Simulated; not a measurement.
Crystal: MgNi3C.

```
CELL_PARAMETERS angstrom
3.80890 0.00000 0.00000
0.00000 3.80890 0.00000
0.00000 0.00000 3.80890
ATOMIC_POSITIONS crystal
Ni 0.50000 0.50000 0.00000
Ni 0.50000 0.00000 0.50000
Ni 0.00000 0.50000 0.50000
Mg 0.00000 0.00000 0.00000
C 0.50000 0.50000 0.50000
```

Program: an electronic-structure code. Alike in all runs: task band structure; potentials or basis built-in PAW; spin collinear, ferromagnetic start; cell as given; k mesh 7 × 7 × 7; smearing fermi-dirac 0.05 eV.

Question: Order these runs on this cell by their pressure, lowest first.
A. level PBEsol; cutoff (eV) 420
B. level r2SCAN; cutoff (eV) 500
C. level LDA; cutoff (eV) 420

Answer: C (-11.1 GPa), A (-5.3 GPa), B (-3.7 GPa).

Caveats: the PAW data sets come from PBE, with cores solved anew for the run's functional, which leaves a small shift of forces and pressure; the starting moments weren't kept (some runs); the magnetic or orbital state may not be the lowest (some runs).

Runs at the PBE level aren't shown here.

Run times: 3 timed runs behind this (inputs of 5 atoms) took 9.8 to 16 s of wall time each, on 2 threads of various AMD EPYC and Intel Xeon processors. The hosts were shared, so the times are rough. The program was a development build.
